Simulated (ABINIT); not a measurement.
Li2S:

```
CELL_PARAMETERS angstrom
0.00000 2.84450 2.84450
2.84450 0.00000 2.84450
2.84450 2.84450 0.00000
ATOMIC_POSITIONS crystal
S 0.00000 0.00000 0.00000
Li 0.75000 0.75000 0.75000
Li 0.25000 0.25000 0.25000
```

- Program: ABINIT 10.8.3 (patched build)
- Task: single point
- Functional: PBEsol
- Potentials or basis: PseudoDojo NC SR PBEsol v0.4.1 standard
- Cutoff: 898 eV
- k mesh: 6 × 6 × 6
- Occupations: fermi-dirac, width 0.05 eV
- Spin: no spin polarisation

On this cell: pressure -1.0 GPa; largest force zero by symmetry; band gap on the k mesh 3.22 eV, indirect (least direct gap 4.12 eV).

The same run follows on a disturbed copy (cell strained at random):

```
S Li
1.0
     0.07281    2.80856    2.84693
     2.90768    0.04065    2.87909
     2.91873    2.85177    0.02960
S Li
1 2
Direct
  0.00000 0.00000 0.00000
  0.75000 0.75000 0.75000
  0.25000 0.25000 0.25000
```

Q: What does the disturbed cell give?

A: The energy moves by +3.1 meV/atom; pressure -1.0 GPa; largest force 0.044 eV/Å; band gap on the k mesh 3.11 eV, indirect (least direct gap 4.03 eV).

Forces on the atoms (eV/Å):
```
S    0.000  0.000  0.000
Li  -0.010  0.025  0.034
Li   0.010 -0.025 -0.034
```

Stress tensor (GPa, compression positive):
```
-1.68 -1.05 -0.77
-1.05 -0.17  0.09
-0.77  0.09 -1.03
```

A k mesh can miss the band edges.

Of two timed runs behind this (PBEsol single point; inputs of 3 atoms), the shorter took 10 s of wall time and the longer 72 s, on one thread of Arm Neoverse V2. Launch command: `abinit run.abi > log 2>&1`. The hosts were shared with other jobs, which can slow a run.
